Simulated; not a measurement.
Clean, relaxed (110) surface of CoSi₂, space group Fm-3m (No. 225) (top face towards +c; atoms held fixed, by place in the list: 1, 2, 3, 4, 5, 6):

```yaml
crystal:
  lattice:
    - [3.75651, 0.00000, 0.00000]
    - [0.00000, 5.31251, 0.00000]
    - [0.00000, 0.00000, 22.63477]
  atoms:
    - { symbol: Co, position: [0.50000, 0.50000, 0.37553] }
    - { symbol: Si, position: [0.00000, 0.75000, 0.37553] }
    - { symbol: Si, position: [0.00000, 0.25000, 0.37553] }
    - { symbol: Co, position: [0.00000, 0.00000, 0.45851] }
    - { symbol: Si, position: [0.50000, 0.25000, 0.45851] }
    - { symbol: Si, position: [0.50000, 0.75000, 0.45851] }
    - { symbol: Co, position: [0.50000, 0.50000, 0.54078] }
    - { symbol: Si, position: [0.00000, 0.75201, 0.54254] }
    - { symbol: Si, position: [0.00000, 0.24799, 0.54254] }
    - { symbol: Co, position: [0.00000, 0.00000, 0.62527] }
    - { symbol: Si, position: [0.50000, 0.24932, 0.62229] }
    - { symbol: Si, position: [0.50000, 0.75068, 0.62229] }
```

Computed with DFT PBEsol, scalar-relativistic, plane waves, PAW. Plane waves to 420 eV, a k mesh through Γ of 8×6×1 on the computed 12-atom cell and Gaussian smearing (0.10 eV); no spin polarisation. A dipole correction removes the field between periodic images along c.

With the adsorbate the run is spin-polarised, so any moments that the slab's own atoms take up count into E_ads.

W (atom) is adsorbed on the top face, one adsorbate per 20.0 Å², and relaxed from 2 starting sites (fractions of a and b). The adsorption energy is E(slab + adsorbate) − E(slab) − E(free adsorbate, spin-polarised where open-shell). Heights count from the highest slab atom after relaxation. Δφ is the top face's. Δp counts per cell along +c. Bonded neighbours lie within 1.25 times the sum of covalent radii (1.35 for H) and, on that scale, within 12 % of the closest. With the adsorbate the cell is lengthened along c to keep the vacuum.

```
                            start ends at E_ads (eV) height (Å) shortest contact  Δφ (eV)  Δp (e·Å)
         top (Co) at (0.00, 0.00) (0.00, 0.00), 1 bonded neighbour (Co), largest slab move 0.6 Å       -4.82        1.24       W–Co 2.13 Å    -1.93    +0.202
hollow (Si-Co-Si) at (0.33, 0.00) (0.50, 0.00), 4 bonded neighbours (Co and Si)       -5.72        1.54       W–Si 2.29 Å    -1.64    +0.179
```

Among the sites tried, the lowest end comes from the hollow (Si-Co-Si) at (0.33, 0.00) start; other sites may lie lower.

Each end is the local minimum or symmetric point that its start leads to. The slab is only 5.6 Å thick, so the energies aren't converged with thickness.

Spin polarisation was left out for CoSi2 (a zero moment there is imposed), and a magnetic state may lie lower.

Cost: 3 runs of about 100 core-minutes in all, on Arm Neoverse V2 (shared hosts).